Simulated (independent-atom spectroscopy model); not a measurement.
**BaZnO₂: electron backscattering and penetration**

Material: BaZnO₂, density 5.731 g/cm³ (from a cell in the Crystallography Open Database). Simulated by single-scattering Monte Carlo in a thick homogeneous target (6000 tracks per energy, so values carry statistical noise): Dirac partial-wave elastic cross sections of free atoms and continuous slowing down by the Joy-Luo formula, without straggling or secondary electrons. Tracks are followed down to 3 % of the beam energy or 100 eV, whichever is larger.

Beam tilt 0° from the normal.

| beam (keV) | backscatter coefficient | mean exit energy / beam energy | depth holding 99 % of tracks (nm) | median deposition depth (nm) | radius holding 90 % of exits (nm) |
| --- | --- | --- | --- | --- | --- |
| 3 | 0.33 | 0.70 | 87 | 26 | 41 |
| 10 | 0.33 | 0.71 | 540 | 160 | 280 |
| 20 | 0.35 | 0.72 | 1600 | 500 | 880 |

Run: 1.1 s of CPU time on 1 thread of Intel(R) Xeon(R) Processor @ 2.60GHz (shared host), peak memory 0.87 GiB.
